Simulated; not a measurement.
# TaF3 (Pm-3m): convergence with wavefunction cutoff

Aim: find how far wavefunction cutoff must go before the results for TaF3 settle, at PBE. This setting moves, with any that are tied to it; all else stays.

Everything below comes from runs of the program. Logs are shortened: lines on timing, memory, paths and dates and some standing lists are left out, and cuts for length are marked.

### Step 1. The crystal as given

It takes space group Pm-3m (No. 221, cubic). The conventional cell has a = 3.901 Å, b = 3.901 Å, c = 3.901 Å, α = 90.00°, β = 90.00°, γ = 90.00°. Ta (site symmetry m-3m) is surrounded by 6 F at 1.95 Å. F (site symmetry 4/mmm) has 2 Ta at 1.95 Å as nearest neighbours.

### Step 2. With wavefunction cutoff 200 eV

The input, input.yaml:

```yaml
crystal:
  lattice:
    - [3.9012, 0.0, 0.0]
    - [0.0, 3.9012, 0.0]
    - [0.0, 0.0, 3.9012]
  atoms:
    - { symbol: Ta, position: [0.0, 0.0, 0.0] }
    - { symbol: F, position: [0.0, 0.0, 0.5] }
    - { symbol: F, position: [0.0, 0.5, 0.0] }
    - { symbol: F, position: [0.5, 0.0, 0.0] }
hamiltonian:
  xc: pbe
  pseudopotentials: { kind: paw }
kpoints:
  mp_grid: { grid: [6, 6, 6] }
scf:
  occupations: { method: gaussian, width: 0.05 }
output:
  forces: true
  stress: true
  eigenvalues: true
basis:
  ecutwfc: "200 eV"
```

Potentials or basis: built-in PAW.

Launch:

```console
$ dft run input.yaml --threads 2 --pin off --max-ram 5632MiB --backend cpu --events-out ev --progress --plain --runs-dir out
```

It took 0.41 s on 2 threads of Intel Xeon 6975P-C (Granite Rapids), shared host; peak memory 0.33 GiB.

What came out:

* Free energy: -12324.3385 eV
* Pressure: 38.1 GPa
* Band gap on the k mesh: none (metal or under the smearing width)

### Step 3. With wavefunction cutoff 250 eV

Changes to input.yaml since step 2:

```diff
@@ -22,2 +22,2 @@
 basis:
-  ecutwfc: "200 eV"
+  ecutwfc: "250 eV"
```

Potentials or basis: built-in PAW.

Launch:

```console
$ dft run input.yaml --threads 2 --pin off --max-ram 5632MiB --backend cpu --events-out ev --progress --plain --runs-dir out
```

It took 0.39 s on 2 threads of Intel Xeon 6975P-C (Granite Rapids), shared host; peak memory 0.35 GiB.

What came out:

- Free energy: -12349.2820 eV
- Pressure: 24.9 GPa
- Band gap on the k mesh: none (metal or under the smearing width)

### Step 4. With wavefunction cutoff 300 eV

Changes to input.yaml since step 3:

```diff
@@ -22,2 +22,2 @@
 basis:
-  ecutwfc: "250 eV"
+  ecutwfc: "300 eV"
```

Launch:

```console
$ dft run input.yaml --threads 2 --pin off --max-ram 5632MiB --backend cpu --events-out ev --progress --plain --runs-dir out
```

Wall time 0.4 s (2 threads of Intel Xeon 6975P-C (Granite Rapids), shared host); peak memory 0.34 GiB.

What came out:

```
Free energy            : -12355.8689 eV
Pressure               : 24.6 GPa
Band gap on the k mesh : none (metal or under the smearing width)
```

### Step 5. With wavefunction cutoff 350 eV

Changes to input.yaml since step 4:

```diff
@@ -22,2 +22,2 @@
 basis:
-  ecutwfc: "300 eV"
+  ecutwfc: "350 eV"
```

Launch:

```console
$ dft run input.yaml --threads 2 --pin off --max-ram 5632MiB --backend cpu --events-out ev --progress --plain --runs-dir out
```

It took 0.43 s on 2 threads of Intel Xeon 6975P-C (Granite Rapids), shared host; peak memory 0.35 GiB.

What came out:

- Free energy: -12357.4743 eV
- Pressure: 25.3 GPa
- Band gap on the k mesh: none (metal or under the smearing width)

### Step 6. With wavefunction cutoff 400 eV

Changes to input.yaml since step 5:

```diff
@@ -22,2 +22,2 @@
 basis:
-  ecutwfc: "350 eV"
+  ecutwfc: "400 eV"
```

Potentials or basis: built-in PAW.

Launch:

```console
$ dft run input.yaml --threads 2 --pin off --max-ram 5632MiB --backend cpu --events-out ev --progress --plain --runs-dir out
```

Wall time 0.51 s (2 threads of Intel Xeon 6975P-C (Granite Rapids), shared host); peak memory 0.37 GiB.

It converged, with:

```
Free energy            : -12357.7746 eV
Pressure               : 25.4 GPa
Band gap on the k mesh : none (metal or under the smearing width)
```

### Step 7. With wavefunction cutoff 450 eV

Changes to input.yaml since step 6:

```diff
@@ -22,2 +22,2 @@
 basis:
-  ecutwfc: "400 eV"
+  ecutwfc: "450 eV"
```

Launch:

```console
$ dft run input.yaml --threads 2 --pin off --max-ram 5632MiB --backend cpu --events-out ev --progress --plain --runs-dir out
```

It took 0.64 s on 2 threads of Intel Xeon 6975P-C (Granite Rapids), shared host; peak memory 0.38 GiB.

Results (log left out):

* Free energy: -12357.8115 eV
* Pressure: 25.4 GPa
* Band gap on the k mesh: none (metal or under the smearing width)

### Step 8. With wavefunction cutoff 500 eV

Changes to input.yaml since step 7:

```diff
@@ -22,2 +22,2 @@
 basis:
-  ecutwfc: "450 eV"
+  ecutwfc: "500 eV"
```

Launch:

```console
$ dft run input.yaml --threads 2 --pin off --max-ram 5632MiB --backend cpu --events-out ev --progress --plain --runs-dir out
```

Wall time 0.57 s (2 threads of Intel Xeon 6975P-C (Granite Rapids), shared host); peak memory 0.39 GiB.

It converged, with:

```yaml
Free_energy: -12357.8134 eV
Pressure: 25.4 GPa
Band_gap_on_the_k_mesh: none (metal or under the smearing width)
```

### Step 9. With wavefunction cutoff 600 eV

Changes to input.yaml since step 8:

```diff
@@ -22,2 +22,2 @@
 basis:
-  ecutwfc: "500 eV"
+  ecutwfc: "600 eV"
```

Potentials or basis: built-in PAW.

Launch:

```console
$ dft run input.yaml --threads 2 --pin off --max-ram 5632MiB --backend cpu --events-out ev --progress --plain --runs-dir out
```

Wall time 0.7 s (2 threads of Intel Xeon 6975P-C (Granite Rapids), shared host); peak memory 0.4 GiB.

The run converged. Its results:

```yaml
Free_energy: -12357.8176 eV
Pressure: 25.4 GPa
Band_gap_on_the_k_mesh: none (metal or under the smearing width)
```

### Step 10. With wavefunction cutoff 800 eV

Changes to input.yaml since step 9:

```diff
@@ -22,2 +22,2 @@
 basis:
-  ecutwfc: "600 eV"
+  ecutwfc: "800 eV"
```

Potentials or basis: built-in PAW.

Launch:

```console
$ dft run input.yaml --threads 2 --pin off --max-ram 5632MiB --backend cpu --events-out ev --progress --plain --runs-dir out
```

Log:

```text
Warning: RAYON_NUM_THREADS=2 ignored (pool sized by the plan → 2); use --threads N
Engine: dft, x86_64-unknown-linux-gnu
Pseudopotentials: kind: paw
Pseudopotential: Ta, paw, valence charge 13, recommended cutoff 420 eV (normal), Ta.paw
Pseudopotential: F, paw, valence charge 7, recommended cutoff 420 eV (normal), F.paw
Functional definition: PBE
  parameter kappa = 0.804
  parameter beta = 0.06672455060314922
  exchange = pbe_x(kappa = kappa, mu = beta*pi^2/3)
  correlation = pbe_c(beta = beta)
Crystal: 4 atoms, lattice volume = 59.374 Å³
Basis set: ecut = 800 eV, 2969 PW (Γ), exchange–correlation on 72×72×72 points (8 copies of the dense FFT grid, shifted against one another)
Bands: 21, of which v1, the nominal top of the filled ones, is band 17 counted from 1 (16 counted from 0)
Symmetry: 48 space group operations
Space group: Pm-3m (ITA 221), of the structure as read, at distance tolerance 3.9e-5 Å
k-points: 20 of 216
Non-local potential: Ta, projectors of the file, l = 0: 3, l = 1: 2, l = 2: 2, l = 3: 1
Non-local potential: F, projectors of the file, l = 0: 2, l = 1: 2, l = 2: 1
PAW form: soft (Blöchl's): semilocal exchange-correlation on the pseudo side does not see the compensation charge
PAW one-centre angular grid: Ta, 590 points (default); XC on 64 Gauss nodes
PAW one-centre angular grid: F, 110 points (default); XC on 64 Gauss nodes
Initial density: superposition of atomic densities (neutral atoms: chi_scale 0, normalization atom), corrected by the library's trained network
Initial wavefunctions: pseudopotential atomic-orbital guess
Functional: x = pbe(κ = 0.804, μ = 0.2195149727645171), c = pbe(β = 0.06672455060314922)
SCF iter   1: F=—  HF=-12357.819148 eV  |F-HF|=—  |Δ(HF+E_count)|=         —  Δρ=2.43e-3  dr2=2.43e-3  ethr=1.77e-3  ⟨swp⟩=6.0  Hψ=2024  notcnv=0
preconditioner: auto → LDOS  [metal: Δε(μ)=0.037 eV  Ē_g=11.170 eV  σ=0.050 eV  W_gap=0.40  n_scr=18 (ndim 8)  ℏωp=21.6 eV  f_vac=0.266  D(μ)=4.50/eV (n_scr^D=56)  β→1.0]
SCF iter   2: F=—  HF=-12357.819859 eV  |F-HF|=—  |Δ(HF+E_count)|=   7.11e-4  Δρ=9.26e-4  dr2=4.81e-4  ethr=7.14e-6  ⟨swp⟩=2.0  Hψ=867  notcnv=0  defer=7
SCF iter   3: F=—  HF=-12357.819823 eV  |F-HF|=—  |Δ(HF+E_count)|=   3.59e-5  Δρ=7.43e-4  dr2=2.68e-4  ethr=1.41e-6  ⟨swp⟩=2.4  Hψ=707  notcnv=0  defer=7
SCF iter   4: F=—  HF=-12357.819761 eV  |F-HF|=—  |Δ(HF+E_count)|=   6.21e-5  Δρ=1.83e-4  dr2=2.01e-5  ethr=7.88e-7  ⟨swp⟩=2.0  Hψ=613  notcnv=0  defer=7
SCF iter   5: F=—  HF=-12357.820549 eV  |F-HF|=—  |Δ(HF+E_count)|=   7.89e-4  Δρ=2.30e-5  dr2=1.16e-7  ethr=5.91e-8  ⟨swp⟩=2.0  Hψ=716  notcnv=0  defer=7
SCF iter   6: F=-12357.820550 eV  HF=-12357.820550 eV  |F-HF|=2.69e-9  |Δ(HF+E_count)|=   3.11e-7  Δρ=3.00e-6  dr2=2.96e-9  ethr=2.94e-10  ⟨swp⟩=6.8  Hψ=1861  notcnv=0
SCF 1 converged in 6 iterations: F = -12357.820550 eV  dr2 = 2.96e-9
SCF converged after 6 iterations
Free energy (F): -12357.820550 eV
Harris-Foulkes:  -12357.820550 eV  (|F-HF|=2.69e-9)
Internal energy: -12357.815009 eV  (E = F + TS)
E sigma→0 (E₀):  -12357.817779 eV
Entropy (-TS):   -0.005541 eV (-1.385 meV/atom)
Fermi energy:    10.254777 eV
--- Per-component energies (eV) ---
  E_band       = -371.469306
  E_kinetic    = 997.980623
  E_local      = -3351.996318  (includes V_loc(G=0)·N_el)
  E_nonlocal   = 237.757115
  E_hartree    = 1285.089436
  E_xc         = -457.968520
  E_vxc        = -511.002687  (∫ρ·V_xc dr)
  E_paw        = -9001.254386  (= ΣΔE_a)
  E_vpaw       = -314.384400  (= ΣTr[D̂ρ^β])
  E_aug_tail   = 0.000219  (compensation charges beyond the density's cutoff)
  E_ewald      = -2067.423180
  E_smearing   = -0.005541  (= −TS)
  E_closure    = 0.000000  (closes the sum)
  Σ components = -12357.820550   (vs F -12357.820550, Δ=0.00e0)
--- Forces (eV/Å), atoms counted from 1 ---
  atom   1  Ta    -0.00000000     0.00000000     0.00000000
  atom   2  F      0.00000000     0.00000000    -0.00000000
  atom   3  F      0.00000000     0.00000000     0.00000000
  atom   4  F      0.00000000    -0.00000000     0.00000000
  max |Σ_I F_I| component: 3.21e-29 eV/Å
--- Stress (GPa, compression-positive) ---
       25.378882       0.000000       0.000000
        0.000000      25.378882      -0.000000
        0.000000       0.000000      25.378882
  P = ⅓ Tr σ = 25.3789 GPa (253.789 kbar)
--- Band table (eV; the first three rows and the last of 20) ---
  k-point 0: bands = ["-59.9297", "-26.7989", "-26.7989", "-26.7989", "-18.8667", "-18.5675", "-18.5675", "0.0506", "0.0506", "0.0506", "0.9668", "0.9668", "0.9668", "1.0158", "1.0158", "1.0158", "8.9905", "8.9905", "8.9905", "9.7400", "12.8576"]
  k-point 1: bands = ["-59.9293", "-26.9000", "-26.7974", "-26.7974", "-18.8000", "-18.5658", "-18.3308", "-0.4759", "0.0611", "0.0611", "0.6495", "0.8076", "0.8076", "0.9323", "1.0031", "1.0031", "9.0119", "9.3876", "9.3876", "10.1505", "12.8900"]
  k-point 2: bands = ["-59.9286", "-27.0888", "-26.7944", "-26.7944", "-18.7659", "-18.5626", "-17.7386", "-1.7930", "0.0995", "0.0995", "0.3748", "0.4745", "0.4745", "0.8642", "1.0060", "1.0060", "9.0553", "10.1865", "10.1865", "11.1692", "12.9515"]
  k-point 19: bands = ["-59.9253", "-27.1637", "-27.1637", "-27.1637", "-17.4064", "-17.4064", "-17.4064", "-2.4347", "-2.4347", "-2.3887", "-1.1343", "-1.1343", "-1.1343", "1.6230", "1.6230", "1.6230", "11.9992", "11.9992", "11.9992", "13.8901", "17.7151"]
```

It took 0.93 s on 2 threads of Intel Xeon 6975P-C (Granite Rapids), shared host; peak memory 0.45 GiB.

What came out:

- Free energy: -12357.8205 eV
- Pressure: 25.4 GPa
- Band gap on the k mesh: none (metal or under the smearing width)

### Step 11. Summary

| wavefunction cutoff | energy less the tightest run, at zero smearing (meV/atom) | pressure (GPa) | SCF cycles | CPU time (s) | peak memory (GiB) |
| --- | --- | --- | --- | --- | --- |
| 200 eV | 8370.32 | 38.11 | 10 | 0.67 | 0.33 |
| 250 eV | 2134.67 | 24.92 | 8 | 0.63 | 0.35 |
| 300 eV | 487.94 | 24.58 | 7 | 0.66 | 0.34 |
| 350 eV | 86.56 | 25.31 | 8 | 0.72 | 0.35 |
| 400 eV | 11.49 | 25.38 | 6 | 0.86 | 0.37 |
| 450 eV | 2.26 | 25.42 | 6 | 1.1 | 0.38 |
| 500 eV | 1.79 | 25.42 | 6 | 1 | 0.39 |
| 600 eV | 0.73 | 25.39 | 6 | 1.3 | 0.4 |
| 800 eV | 0.00 | 25.38 | 6 | 1.7 | 0.45 |

Against the tightest run, the energy stays within 1 meV/atom from 600 eV on; the pressure stays within 0.1 GPa from 350 eV on. The tightest run that finished is the yardstick and may itself not be fully converged.

Caveats: so large a pressure means that the cell lies far from this level's equilibrium, or that cutoff or potentials fall short.
